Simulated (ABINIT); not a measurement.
# ZrTiN2 (P4/mmm) in ABINIT: reference runs, part 2 of 2

ABINIT 10.8.3 (patched build). The steps go on from the part before.

### 3 Single point, PBE

Input file run.py:

```python
import json, os
import numpy as np
from ase.units import GPa
from ase.calculators.abinit import Abinit, AbinitProfile
from ase.io import read

atoms = read('POSCAR')

profile = AbinitProfile(command='abinit', pp_paths=[os.path.abspath('pseudos')])
params = dict(
    pps='pawxml', xc='PBE',
    ecut=707.496,
    pawecutdg=1306.1465,
    kptopt=1,
    ngkpt=[8, 8, 6],
    nshiftk=1,
    shiftk=[0.0, 0.0, 0.0],
    ixc=11,
    nband=21,
    occopt=3,
    tsmear=0.05,
    nstep=100,
    tolvrs=1e-09,
    prtwf=0,
    prtden=0,
)

atoms.calc = Abinit(profile=profile, directory='run', **params)
energy = atoms.get_potential_energy()
forces = atoms.get_forces()
stress = atoms.get_stress()
print(f'energy {energy:.6f} eV')
print('forces (eV/A)')
print(np.round(forces, 5))
print('stress (GPa, Voigt, tension positive)', np.round(stress / GPa, 4))
json.dump(dict(energy=energy, forces=forces.tolist(), stress=stress.tolist(), cell=atoms.cell.tolist(), frac=atoms.get_scaled_positions(wrap=False).tolist()), open('results.json', 'w'))
```

Input file POSCAR:

```
ZrTiN2
1.0
    3.1587430000      0.0000000000      0.0000000000
    0.0000000000      3.1587430000      0.0000000000
    0.0000000000      0.0000000000      4.4596630000
Zr Ti N
1 1 2
Direct
    0.0000000000      0.0000000000      0.0000000000
    0.5000000000      0.5000000000      0.5000000000
    0.5000000000      0.5000000000      0.0000000000
    0.0000000000      0.0000000000      0.5000000000
```

Potentials or basis: JTH PAW PBE v2.0.

Run with:

```
$ python run.py
```

Standard output:

```text
energy -3441.244979 eV
forces (eV/A)
[[-0. -0. -0.]
 [-0. -0. -0.]
 [-0. -0. -0.]
 [-0. -0. -0.]]
stress (GPa, Voigt, tension positive) [2.8353 2.8353 2.2087 0.     0.     0.    ]
```

abinit.in:

```text
ecut 707.496 eV
ixc 11
kptopt 1
natom 4
nband 21
ngkpt
8 8 6
nshiftk 1
nsppol 1
nstep 100
occopt 3
pawecutdg 1306.1465 eV
prtden 0
prtwf 0
shiftk
0.0 0.0 0.0
tolvrs 1e-09
tsmear 0.05 eV
#Definition of the unit cell
acell
1.00000000000000 1.00000000000000 1.00000000000000 Angstrom
rprim
3.15874300000000 0.00000000000000 0.00000000000000
0.00000000000000 3.15874300000000 0.00000000000000
0.00000000000000 0.00000000000000 4.45966300000000
chkprim 0 # Allow non-primitive cells
#Definition of the atom types
ntypat 3
znucl 7 22 40
#Enumerate different atomic species
typat
 3 2 1 1
pseudos "./pseudos/N.GGA_PBE-JTH.xml,
./pseudos/Ti.GGA_PBE-JTH.xml,
./pseudos/Zr.GGA_PBE-JTH.xml"
#Definition of the atoms
xcart
0.00000000000000 0.00000000000000 0.00000000000000
2.98457958595226 2.98457958595226 4.21377084176415
2.98457958595226 2.98457958595226 0.00000000000000
0.00000000000000 0.00000000000000 4.21377084176415
chkexit 1 # abinit.exit file in the running directory terminates after the current SCF
```

abinit.abo:

```text
.Version 10.8.3 of ABINIT
 Symmetries : space group P4/m m m (#123); Bravais tP (primitive tetrag.)
================================================================================
 Values of the parameters that define the memory need of the present run
     intxc =       0    ionmov =       0      iscf =      17    lmnmax =      18
     lnmax =       6     mgfft =      40  mpssoang =       3    mqgrid =    3001
     natom =       4  nloc_mem =       2    nspden =       1   nspinor =       1
    nsppol =       1      nsym =      16    n1xccc =       1    ntypat =       3
    occopt =       3   xclevel =       2
       mpw =        1924          nfft =       36000          nkpt =          60
 PAW method is used; the additional fine FFT grid is defined by:
   mgfftf=        54    nfftf =     86400
================================================================================
================================================================================

--------------------------------------------------------------------------------
------------- Echo of variables that govern the present computation ------------
--------------------------------------------------------------------------------
 -outvars: echo values of preprocessed input variables --------
            acell      1.8897261259E+00  1.8897261259E+00  1.8897261259E+00 Bohr
              amu      1.40067400E+01  4.78800000E+01  9.12240000E+01
          chkexit           1
          chkprim           0
             ecut      2.59999984E+01 Hartree
                       outvar_i_n : Printing only first  50 k-points.
              ixc          11
                       outvar_i_n : Printing only first  50 k-points.
         kptrlatt        8    0    0      0    8    0      0    0    6
          kptrlen      4.77532734E+01
            natom           4
            nband          21
            ngfft          30      30      40
          ngfftdg          40      40      54
             nkpt          60
            nstep         100
             nsym          16
           ntypat           3
                       prtocc : prtvol=0, do not print more k-points.
           occopt           3
        pawecutdg      4.79999985E+01 Hartree
         pawxcdev           0
           prtden           0
            prtwf           0
            rprim      3.1587430000E+00  0.0000000000E+00  0.0000000000E+00
                       0.0000000000E+00  3.1587430000E+00  0.0000000000E+00
                       0.0000000000E+00  0.0000000000E+00  4.4596630000E+00
          spgroup         123
           tolvrs      1.00000000E-09
           tsmear      1.83746611E-03 Hartree
            typat      3  2  1  1
           useylm           1
                       outvars : Printing only first  50 k-points.
           xangst      0.0000000000E+00  0.0000000000E+00  0.0000000000E+00
                       1.5793715000E+00  1.5793715000E+00  2.2298315000E+00
                       1.5793715000E+00  1.5793715000E+00  0.0000000000E+00
                       0.0000000000E+00  0.0000000000E+00  2.2298315000E+00
            xcart      0.0000000000E+00  0.0000000000E+00  0.0000000000E+00
[... 180 lines left out ...]
 length scales=  1.889726125908  1.889726125908  1.889726125908 bohr
              =  1.000000000000  1.000000000000  1.000000000000 angstroms
 Fermi (or HOMO) energy (hartree) =   0.45992   Average Vxc (hartree)=  -0.45618
 Eigenvalues (hartree) for nkpt=  60  k points:
 kpt#   1, nband= 21, wtk=  0.00260, kpt=  0.0000  0.0000  0.0000 (reduced coord)
  -1.66817   -1.35090   -0.79651   -0.79294   -0.79294   -0.54986   -0.53737   -0.53737
  -0.14257   -0.11045    0.27630    0.34603    0.34703    0.34703    0.37577    0.37577
   0.37786    0.44272    0.44272    0.44409    0.48855
      occupation numbers for kpt#   1
   2.00000    2.00000    2.00000    2.00000    2.00000    2.00000    2.00000    2.00000
   2.00000    2.00000    2.00000    2.00000    2.00000    2.00000    2.00000    2.00000
   2.00000    1.99983    1.99983    1.99964    0.00000
 prteigrs : prtvol=0 or 1, do not print more k-points.

--- !EnergyTerms
iteration_state     : {dtset: 1, }
comment             : Components of total free energy in Hartree
kinetic             :  3.18430728246868E+01
hartree             :  1.88537895657094E+01
xc                  : -1.55394333256298E+01
Ewald energy        : -1.07338365867967E+02
psp_core            :  5.35356623621104E+00
local_psp           : -7.27571939057681E+01
PAW spherical_terms :  1.31219366185501E+01
internal            : -1.26462627854208E+02
'-kT*entropy'       : -7.92573149157208E-04
total_energy        : -1.26463420427357E+02
total_energy_eV     : -3.44124497923669E+03
...

--- !EnergyTermsDC
iteration_state     : {dtset: 1, }
comment             : '"Double-counting" decomposition of free energy'
band_energy         : -1.02914277228528E+01
Ewald energy        : -1.07338365867967E+02
psp_core            :  5.35356623621104E+00
xc_dc               : -1.65547467006264E+01
PAW spherical_terms :  2.36834847189096E+00
internal            : -1.26462625583344E+02
'-kT*entropy'       : -7.92573149157208E-04
total_energy_dc     : -1.26463418156493E+02
total_energy_dc_eV  : -3.44124491744335E+03
...

--- !EnergyTermsWithPAWCore
iteration_state     : {dtset: 1, }
comment             : 'Components of total free energy, including PAW core contributions'
Total energy        : -4.56237410262548E+03
Total energy DC     : -4.56237410035462E+03
Total energy (eV)   : -1.24148523905203E+05
Total energy DC (eV): -1.24148523843410E+05
...

 Cartesian components of stress tensor (hartree/bohr^3)
  sigma(1 1)=  9.63703725E-05  sigma(3 2)=  0.00000000E+00
  sigma(2 2)=  9.63703725E-05  sigma(3 1)=  0.00000000E+00
  sigma(3 3)=  7.50726126E-05  sigma(2 1)=  0.00000000E+00

-Cartesian components of stress tensor (GPa)         [Pressure= -2.6264E+00 GPa]
- sigma(1 1)=  2.83531425E+00  sigma(3 2)=  0.00000000E+00
- sigma(2 2)=  2.83531425E+00  sigma(3 1)=  0.00000000E+00
- sigma(3 3)=  2.20871252E+00  sigma(2 1)=  0.00000000E+00

== END DATASET(S) ==============================================================
================================================================================

 -outvars: echo values of variables after computation  --------
            acell      1.8897261259E+00  1.8897261259E+00  1.8897261259E+00 Bohr
           etotal     -1.2646341816E+02
            fcart     -0.0000000000E+00 -0.0000000000E+00 -0.0000000000E+00
                      -0.0000000000E+00 -0.0000000000E+00 -0.0000000000E+00
                      -0.0000000000E+00 -0.0000000000E+00 -0.0000000000E+00
                      -0.0000000000E+00 -0.0000000000E+00 -0.0000000000E+00
            rprim      3.1587430000E+00  0.0000000000E+00  0.0000000000E+00
                       0.0000000000E+00  3.1587430000E+00  0.0000000000E+00
                       0.0000000000E+00  0.0000000000E+00  4.4596630000E+00
           strten      9.6370372505E-05  9.6370372505E-05  7.5072612610E-05
                       0.0000000000E+00  0.0000000000E+00  0.0000000000E+00
           xangst      0.0000000000E+00  0.0000000000E+00  0.0000000000E+00
                       1.5793715000E+00  1.5793715000E+00  2.2298315000E+00
                       1.5793715000E+00  1.5793715000E+00  0.0000000000E+00
                       0.0000000000E+00  0.0000000000E+00  2.2298315000E+00
             xred      0.0000000000E+00  0.0000000000E+00  0.0000000000E+00
                       5.0000000000E-01  5.0000000000E-01  5.0000000000E-01
                       5.0000000000E-01  5.0000000000E-01  0.0000000000E+00
                       0.0000000000E+00  0.0000000000E+00  5.0000000000E-01
 Calculation completed.
```

Results:

```
Free energy                                           : -3441.2449 eV
Pressure                                              : -2.6 GPa
Band gap on the k mesh                                : none (metal or under the smearing width)
Valence electrons inside the program's atomic spheres : Zr 9.11; Ti 10.19; N 2.56, 2.53
```

Levels at points of the mesh, in eV from the Fermi level:
| k point | band 15 | band 16 | band 17 | band 18 | band 19 | band 20 |
| --- | --- | --- | --- | --- | --- | --- |
| (0.00, 0.00, 0.00) | -2.29 | -2.29 | -2.23 | -0.47 | -0.47 | -0.43 |
| (0.50, 0.00, 0.00) | -4.68 | -4.04 | 0.62 | 1.11 | 1.34 | 2.18 |
| (0.50, 0.50, 0.00) | -3.04 | -2.97 | -2.97 | -2.60 | 1.51 | 1.89 |
| (0.00, 0.00, 0.50) | -3.13 | -3.13 | -2.19 | -1.74 | 0.84 | 1.33 |
| (0.50, 0.00, 0.50) | -5.03 | -5.02 | 1.33 | 1.46 | 1.63 | 3.41 |
| (0.50, 0.50, 0.50) | -4.28 | -4.28 | 0.53 | 0.53 | 1.67 | 1.67 |

### 4 Single point, PBE (atoms moved at random, drawn with an rms of 0.05 Å)

Input file run.abi:

```
# Pseudopotentials
pp_dirpath "./"
pseudos "Zr.GGA_PBE-JTH.xml, Ti.GGA_PBE-JTH.xml, N.GGA_PBE-JTH.xml"

# Structure
acell 3*1.0
rprim
     5.9691591681     0.0000000000     0.0000000000
     0.0000000000     5.9691591681     0.0000000000
     0.0000000000     0.0000000000     8.4275416781
ntypat 3
znucl 40 22 7
natom 4
typat 1 2 3 3
xcart
    -0.0184660116     0.0119053024     0.0410690366
     1.5840811858     1.5701227005     2.2257464487
     1.6010152070     1.5866555614    -0.0233061988
     0.0475896220    -0.0193125547     2.2919546056 Angstrom
chkprim 0
chksymtnons 0
tolsym 1.0e-6

# Plane-wave basis
ecut 707.496042 eV
pawecutdg 48.0

# k points
kptopt 1
ngkpt 8 8 6
nshiftk 1
shiftk 0.0 0.0 0.0

# Exchange and correlation
ixc 11

# Bands and occupations
nband 21
occopt 3
tsmear 0.05 eV

# SCF cycle
nstep 100
tolvrs 1.0e-9

# Output
iomode 3
prtwf 0
prtden 0
prteig 0
prtebands 0
```

Run with:

```
$ abinit run.abi > log 2>&1
```

It converged, with:

| Property | Result |
| --- | --- |
| Free energy | -3441.1989 eV |
| Pressure | -2.4 GPa |
| Largest force | 0.694 eV/Å |
| Band gap on the k mesh | none (metal or under the smearing width) |
| Valence electrons inside the program's atomic spheres | Zr 9.11; Ti 10.20; N 2.56, 2.54 |

Forces in eV/Å, atoms in the order of the input:
```
Zr   0.645 -0.179 -0.184
Ti   0.096  0.052  0.316
N   -0.422 -0.010  0.393
N   -0.318  0.136 -0.525
```

Stress tensor (GPa, compression positive):
```
-2.72 -0.09  0.08
-0.09 -2.67 -0.02
 0.08 -0.02 -1.79
```

Levels at points of the mesh, in eV from the Fermi level:
```tsv
k point	band 15	band 16	band 17	band 18	band 19	band 20
(0.00, 0.00, 0.00)	-2.31	-2.30	-2.26	-0.44	-0.41	-0.38
(0.50, 0.00, 0.00)	-4.66	-4.02	0.62	1.07	1.33	2.12
(0.00, 0.50, 0.00)	-4.66	-4.02	0.62	1.05	1.33	2.12
(0.50, 0.50, 0.00)	-3.05	-2.93	-2.88	-2.44	1.52	1.90
(0.00, 0.00, 0.50)	-3.10	-3.04	-2.11	-1.69	0.85	1.30
(0.50, 0.00, 0.50)	-5.01	-5.00	1.34	1.46	1.63	3.43
(0.00, 0.50, 0.50)	-5.01	-4.99	1.34	1.45	1.63	3.42
(0.50, 0.50, 0.50)	-4.23	-4.22	0.43	0.43	1.74	1.78
```

### 5 Equation of state, PBE

Input file run.abi:

```
# Datasets: one volume each
ndtset 7
getwfk -1
scalecart1 3*0.9795861087
scalecart2 3*0.9864848297
scalecart3 3*0.9932883884
scalecart4 3*1.0000000000
scalecart5 3*1.0066227096
scalecart6 3*1.0131594038
scalecart7 3*1.0196128224

# Pseudopotentials
pp_dirpath "./"
pseudos "Zr.GGA_PBE-JTH.xml, Ti.GGA_PBE-JTH.xml, N.GGA_PBE-JTH.xml"

# Structure
acell 3.158743 3.158743 4.459663 Angstrom
rprim
     1.0000000000     0.0000000000     0.0000000000
     0.0000000000     1.0000000000     0.0000000000
     0.0000000000     0.0000000000     1.0000000000
ntypat 3
znucl 40 22 7
natom 4
typat 1 2 3 3
xred
     0.0000000000     0.0000000000     0.0000000000
     0.5000000000     0.5000000000     0.5000000000
     0.5000000000     0.5000000000     0.0000000000
     0.0000000000     0.0000000000     0.5000000000

# Plane-wave basis
ecut 26.0
pawecutdg 48.0

# k points
kptopt 1
ngkpt 8 8 6
nshiftk 1
shiftk 0.0 0.0 0.0

# Exchange and correlation
ixc 11

# Bands and occupations
nband 21
occopt 3
tsmear 0.00183747

# SCF cycle
nstep 100
tolvrs 1.0e-9

# Output
iomode 3
prtwf 1
prtden 0
prteig 0
prtebands 0
enunit 1
```

Run with:

```
$ abinit run.abi > log 2>&1
```

The run converged. Its results:

| Quantity | Value |
| --- | --- |
| Equilibrium volume | 11.01 Å³/atom |
| Bulk modulus at fixed shape and positions | 255 GPa |
| Pressure derivative of the bulk modulus | 4.3 |

Energy against volume, from the lowest point:
| volume (Å³/atom) | energy (meV/atom) |
| --- | --- |
| 10.457 | 23.62 |
| 10.679 | 7.61 |
| 10.902 | 0.03 |
| 11.124 | 0.00 |
| 11.347 | 6.75 |
| 11.569 | 19.59 |
| 11.792 | 37.90 |

Caveat: pressures at fixed basis lie under the slope of the energies; the cell was scaled at fixed shape and fractional positions, which overstates the stiffness of a crystal with free parameters, most of all of layers and chains.

### 6 Summary

| task | cell | gap on the mesh (eV) | pressure (GPa) |
| --- | --- | --- | --- |
| single point | as given | none | -2.6 |
| single point | atoms moved at random, drawn with an rms of 0.05 Å | none | -2.4 |
| equation of state | as given | - | - |

Alike in all rows: level PBE; potentials or basis JTH PAW PBE v2.0; no spin polarisation; k mesh 8 × 8 × 6; cutoff (eV) 707; smearing fermi-dirac 0.05 eV.

Caveats: pressures at fixed basis lie under the slope of the energies (some runs); the cell was scaled at fixed shape and fractional positions, which overstates the stiffness of a crystal with free parameters, most of all of layers and chains (some runs).

Absolute energies hang on the potentials; compare differences alone.
